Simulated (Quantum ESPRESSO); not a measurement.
A run of Quantum ESPRESSO 7.5 is set up as follows.

File pw.in:

```
&CONTROL
  calculation = 'scf'
  prefix = 'pwscf'
  outdir = './tmp'
  pseudo_dir = './pseudo'
  tprnfor = .true.
  tstress = .true.
  disk_io = 'nowf'
/
&SYSTEM
  ibrav = 0
  A = 3.65291363
  nat = 2
  ntyp = 2
  ecutwfc = 60
  ecutrho = 440
  nbnd = 18
  occupations = 'smearing'
  smearing = 'fd'
  degauss = 0.00367493
/
&ELECTRONS
  conv_thr = 4d-10
  electron_maxstep = 120
  mixing_beta = 0.3
/
ATOMIC_SPECIES
Sc    44.9559 Sc_ONCV_PBE-1.0.oncvpsp.upf
S     32.0600 s_pbe_v1.4.uspp.F.UPF
CELL_PARAMETERS alat
   0.0000000000    0.7071067815    0.7071067815
   0.7071067815    0.0000000000    0.7071067815
   0.7071067815    0.7071067815    0.0000000000
ATOMIC_POSITIONS alat
Sc     0.7071067815    0.7071067815    0.7071067815
S      0.0000000000    0.0000000000    0.0000000000
K_POINTS automatic
9 9 9 0 0 0
HUBBARD {atomic}
U Sc-3d 5.0
```

Potentials or basis: SSSP 1.3 efficiency PBE.

The run is started by

```bash
$ OMP_NUM_THREADS=1 pw.x -in pw.in > pw.out
```

Problem. Estimate the pressure.

Solution. 12.6 GPa.

Problem. What does it give for the band gap on the k mesh?

Solution. None (metal or under the smearing width).

Eigenvalues of the final occupation matrices:
```
   site  spin  trace               eigenvalues
Sc 1 3d  each   1.62  0.30 0.30 0.30 0.36 0.36
```

Caveat: U without spin polarisation on a metal has little footing.

Time and hardware: the PBE+U single point behind this (2 atoms in its input) took 31 s on one thread of Arm Neoverse V1. The host was shared with other jobs.
